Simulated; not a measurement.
CuO:

```xyz
2
Lattice="0.0000 2.1166 2.1166 2.1166 0.0000 2.1166 2.1166 2.1166 0.0000" Properties=species:S:1:pos:R:3 pbc="T T T"
Cu    1.9814    1.9843    0.1219
O     2.2518    2.2488    1.9946
```

The cell comes from a database or a generator and needn't be the stable form of this composition.

Base run:

| Property | Result |
| --- | --- |
| Program | unnamed code |
| Functional | PBEsol |
| Potentials or basis | built-in PAW |
| Cutoff | 420 eV (not typed: the program's choice for these potentials) |
| k mesh | 11 × 11 × 11 |
| Occupations | fermi-dirac, width 0.05 eV |
| Spin | no spin polarisation |
| Hubbard terms | Cu d U = 5.3 eV |

Its results: band gap on the k mesh none (metal or under the smearing width); pressure 11.9 GPa; largest force 1.121 eV/Å.

**Question.** After a change of settings the same cell gave: band gap on the k mesh none (metal or under the smearing width); pressure 4.4 GPa; largest force 0.947 eV/Å. Which change was it?
A. hubbard terms from Cu d U = 5.3 eV to Cu d U = 4.5 eV
B. functional from PBEsol to LDA
C. functional from PBEsol to r2SCAN; cutoff from 420 eV (not typed: the program's choice for these potentials) to 500 eV (not typed: the program's choice for these potentials); hubbard terms from Cu d U = 5.3 eV to none; hubbard projectors from ortho-atomic (the default) to none
D. functional from PBEsol to r2SCAN; cutoff from 420 eV (not typed: the program's choice for these potentials) to 500 eV (not typed: the program's choice for these potentials); hubbard terms from Cu d U = 5.3 eV to Cu d U = 4.5 eV

**Answer.** B.

LDA binds more tightly than PBEsol, so the same cell stands under less pressure.

Caveats: an odd number of electrons without spin polarisation forces a metal; a magnetic or distorted state may lie lower; the run has no spin polarisation; U without spin polarisation on a metal has little footing; the PAW data sets come from PBE, with cores solved anew for the run's functional, which leaves a small shift of forces and pressure.

Runs at the PBE level aren't shown here.

Cost: 6 timed runs behind this (inputs of 2 atoms) needed 19 to 41 s of wall time each (median 26 s), on 2 threads of Arm Neoverse V1 or Arm Neoverse V2. Among them: PBEsol+U band structure (2 runs), 19 to 25 s each; LDA+U band structure, 25 s; r2SCAN band structure, 29 s; r2SCAN+U band structure, 41 s. Launch command: `dft run input.yaml --threads 2 --pin off --max-ram 5632MiB --backend cpu --events-out ev --progress --plain --runs-dir out`. This isn't a like-for-like benchmark. The hosts were shared with other jobs. The program was a development build.
